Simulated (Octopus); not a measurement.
## TiBe2: single point with PBE

Crystal: TiBe2.

```xyz
6
Lattice="0.0000 3.2189 3.2189 3.2189 0.0000 3.2189 3.2189 3.2189 0.0000" Properties=species:S:1:pos:R:3 pbc="T T T"
Ti    3.2189    3.2189    3.2189
Ti    4.8283    4.8283    4.8283
Be    0.8047    0.8047    0.8047
Be    0.8047    2.4141    2.4141
Be    2.4141    2.4141    0.8047
Be    2.4141    0.8047    2.4141
```

The cell comes from a database or a generator and needn't be the stable form of this composition.

```json
{
  "Program": "Octopus 16.4",
  "Task": "single point",
  "Functional": "PBE",
  "Potentials or basis": "pseudodojo_pbe (PseudoDojo 0.5, PBE)",
  "Grid spacing": "0.130 Å",
  "k mesh": "7 × 7 × 7",
  "Occupations": "fermi-dirac, width 0.05 eV",
  "Spin": "no spin polarisation"
}
```

```yaml
Band_gap_on_the_k_mesh: none (metal or under the smearing width)
```

Levels at points of the mesh, in eV from the Fermi level:
```
           k point  band 19  band 20  band 21  band 22  band 23  band 24
(0.00, 0.00, 0.00)    -1.76    -0.59    -0.59    -0.59     2.99     2.99
```

Wall time 13 min on 1 thread of Arm Neoverse V1, on a shared host, peak memory 1.4 GiB.
